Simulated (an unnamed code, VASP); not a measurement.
# Two plane-wave programs on InAs

```
In As
1.0
     4.28246    0.00000    0.00000
    -2.14123    3.70872    0.00000
     0.00000    0.00000    7.04121
In As
2 2
Direct
  0.33333 0.66667 0.00059
  0.66667 0.33333 0.50059
  0.33333 0.66667 0.37491
  0.66667 0.33333 0.87491
```

Change from the starting cell: volume scaled by 0.98.

Alike in both runs: task single point; functional r2SCAN; k mesh 7 × 7 × 4; occupations fermi-dirac, width 0.05 eV; no spin polarisation.

|  | VASP | unnamed code |
| --- | --- | --- |
| version | VASP 6.6.1 | unnamed code |
| potentials or method | VASP PAW PBE potentials, release 64 (In_d, As) | unnamed-code PAW |
| plane-wave cutoff (eV) | 520 | 500 |
| valence electrons in the cell | 36 | 56 |

```csv
,VASP,unnamed code,unnamed code less VASP
gap on the k mesh at the Fermi level (eV),0.24,0.24,+0.001
least direct gap on the mesh (eV),0.24,0.24,+0.001
pressure (GPa),1.1,1.1,+0.03
largest component of the traceless stress (GPa),0.05,0.05,+0.004
rms of the force components (eV/Å),0.005,0.005,-0.0001
```

Atom by atom the forces differ by 0.000 eV/Å (rms over components). With one functional, cell and mesh, what is left measures potentials, basis and numerics. The two sets of potentials don't hold the same shells in valence.

Caveats: spin-orbit coupling is left out, which moves the levels of the heavy elements; the PAW data sets were made with another functional, which shifts forces and pressure a little (VASP); odd divisions of the mesh miss points on the zone boundary, where band edges often lie, so the gap on the mesh can be too wide (unnamed code); the PAW data sets come from PBE, with cores solved anew for the run's functional, which leaves a small shift of forces and pressure (unnamed code).

How long it took:

|  | VASP | unnamed code |
| --- | --- | --- |
| wall time | not given | 10 s |
| run on | 1 core | 1 thread |
| processor | Intel Xeon 6975P-C (Granite Rapids) | Intel Xeon at 2.3 GHz |
| launch command | `mpirun -np 1 vasp_std > vasp.out` | `dft run input.yaml --threads 1 --pin off --max-ram 3584MiB --backend cpu --events-out ev --progress --plain --runs-dir out` |

Each time is that of a single run on a shared host, so it is rough. A time includes anything else that the run computed. The unnamed code was a development build.
